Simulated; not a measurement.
Clean, relaxed (111) surface of TaC, space group Fm-3m (No. 225) (top face towards +c; atoms held fixed, by place in the list: 1, 2, 3):

```yaml
crystal:
  lattice:
    - [3.13930, 0.00000, 0.00000]
    - [-1.56965, 2.71872, 0.00000]
    - [0.00000, 0.00000, 23.40808]
  atoms:
    - { symbol: C, position: [0.33333, 0.66667, 0.36312] }
    - { symbol: Ta, position: [0.66667, 0.33333, 0.41787] }
    - { symbol: C, position: [0.00000, 0.00000, 0.47262] }
    - { symbol: Ta, position: [0.33333, 0.66667, 0.52820] }
    - { symbol: C, position: [0.66667, 0.33333, 0.58414] }
    - { symbol: Ta, position: [0.00000, 0.00000, 0.63279] }
```

Method: DFT PBEsol, scalar-relativistic, plane waves, PAW. Settings: cutoff 420 eV, Γ-centred mesh 9×9×1 on the computed 6-atom cell, Gaussian smearing of 0.10 eV; no spin polarisation. The cell repeats along c with a dipole correction in the vacuum.

F (atom) is put at the bridge (Ta-Ta) at (0.50, 0.00) site, one adsorbate per 8.5 Å², and relaxed. The adsorption energy is E(slab + adsorbate) − E(slab) − E(free adsorbate, spin-polarised where open-shell). Heights count from the highest slab atom after relaxation. Bonded neighbours lie within 1.25 times the sum of covalent radii (1.35 for H) and, on that scale, within 12 % of the closest. With the adsorbate the cell is lengthened along c to keep the vacuum.

Question: How strongly does it bind, and where does its anchoring atom end?

Answer: -5.90 eV; at (0.67, 0.33), 3 bonded neighbours (Ta).

Question: How high does its anchoring atom sit over the highest slab atom, and what is the shortest contact with the surface?

Answer: 1.42 Å; F–Ta 2.30 Å.

Question: The clean face has a work function of 4.87 eV. How does the adsorbate change it?

Answer: By -0.69 eV.

Each end is the local minimum or symmetric point that its start leads to. The slab is only 6.4 Å thick, so the energies aren't converged with thickness.

The adsorbed runs have no spin polarisation, so weakly bound open-shell ends lie too high.

Wall times, where recorded: PBEsol cell relaxation (2 atoms), 18 s on 2 threads; PBEsol relaxation (4 runs, 6 to 7 atoms), 19 s to 1.8 min each on 1 to 2 threads; PBEsol single point, 2.4 min on 4 threads. They ran on various Arm Neoverse and Intel Xeon processors (where recorded). Each time covers all that its run computed. Some hosts were shared, and the program was a development build.
